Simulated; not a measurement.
# ZrSeS: band gap under strain

Aim: follow the gap of ZrSeS, database structure through these states: no strain; +3.5 % strain along x alone; +5.6 % equal strain in all directions. The table at the end shows which levels were run.

Code: an electronic-structure code. PAW datasets, plane waves. The values are computed, spin-unpolarised, and not measurements.

**1. Starting point**

The unstrained cell was relaxed with r2SCAN+rVV10; in each strained cell the atoms were relaxed again with r2SCAN+rVV10. Names of k-points are those of the unstrained zone, where strain can split equivalent points. First state: no strain.

Space group P3m1 (No. 156), trigonal; a = 3.731 Å, c = 6.027 Å in the conventional setting, 24.22 Å³ an atom. Near Zr stand 3 S at 2.56 Å and 3 Se at 2.69 Å; near Se stand 3 Zr at 2.69 Å; near S stand 3 Zr at 2.56 Å.

Structure file:

```
Zr Se S
1.0
     3.73077    0.00000    0.00000
    -1.86539    3.23094    0.00000
     0.00000    0.00000    6.02704
Zr Se S
1 1 1
Direct
  0.66667 0.33333 0.01278
  0.33333 0.66667 0.74409
  0.00000 0.00000 0.24313
```

**2. No strain: PBE**

The input, input.yaml:

```yaml
crystal:
  lattice:
    - [3.7307705634, 0.0, 0.0]
    - [-1.8653852817, 3.2309420836, 0.0]
    - [0.0, 0.0, 6.0270398197]
  atoms:
    - { symbol: Zr, position: [0.6666666667, 0.3333333333, 0.012778227] }
    - { symbol: Se, position: [0.3333333333, 0.6666666667, 0.744094355] }
    - { symbol: S, position: [0.0, 0.0, 0.2431274281] }
kpoints:
  mp_grid: { grid: [12, 12, 4] }
  band_path:
    path:
      - [0.0, 0.0, 0.0]
      - [0.5, 0.0, 0.0]
      - [0.3333333333, 0.3333333333, 0.0]
      - [0.0, 0.0, 0.5]
      - [0.5, 0.0, 0.5]
      - [0.3333333333, 0.3333333333, 0.5]
      - [0.0, 0.5, 0.5]
    npoints: 1
hamiltonian:
  xc: pbe
scf:
  occupations: { method: fermi_dirac, width: 0.02 }
  n_extra_bands: 4
output:
  forces: true
  stress: true
  eigenvalues: true
```

Launch:

```console
$ dft run input.yaml --threads 4 --pin off --max-ram 4608MiB --backend cpu --events-out ev --progress --plain --runs-dir out
```

Further steps of the session: No strain: r2SCAN; No strain: HSE06; +3.5 % strain along x alone: PBE; +3.5 % strain along x alone: r2SCAN; +3.5 % strain along x alone: HSE06; +5.6 % equal strain in all directions: PBE; +5.6 % equal strain in all directions: r2SCAN; +5.6 % equal strain in all directions: HSE06.

What does the calculation give?

**Answer**, as computed:

Least gap in eV (negative: overlap), with the change from the unstrained cell in brackets:

| state | volume change (%) | PBE | r2SCAN | HSE06 |
| --- | --- | --- | --- | --- |
| no strain | +0.0 | 0.61 | 0.93 | 1.31 |
| +3.5 % strain along x alone | +3.5 | 0.70 (+0.09) | 1.01 (+0.08) | 1.41 (+0.10) |
| +5.6 % equal strain in all directions | +17.8 | 1.12 (+0.51) | 1.42 (+0.49) | 1.90 (+0.59) |

**Reading.** The largest move of the HSE06 gap in the table is +0.588 eV, under +5.6 % equal strain in all directions. PBE and HSE06 differ by 0.70 eV on the unstrained gap, and by at most 0.08 eV on its change: the two disagree on the size of the gap but agree on its response to strain.

Wall times with 3 atoms in the input: PBE single point (3 runs), 1.3 to 2.8 s each; r2SCAN single point (3 runs), 2.7 to 6.6 s each; HSE06 single point (3 runs), 40 to 52 s each. They ran on 4 threads of AMD EPYC 9R45 (Zen 5). Each time covers all that its run computed. The hosts were shared with other jobs. The program was a development build.
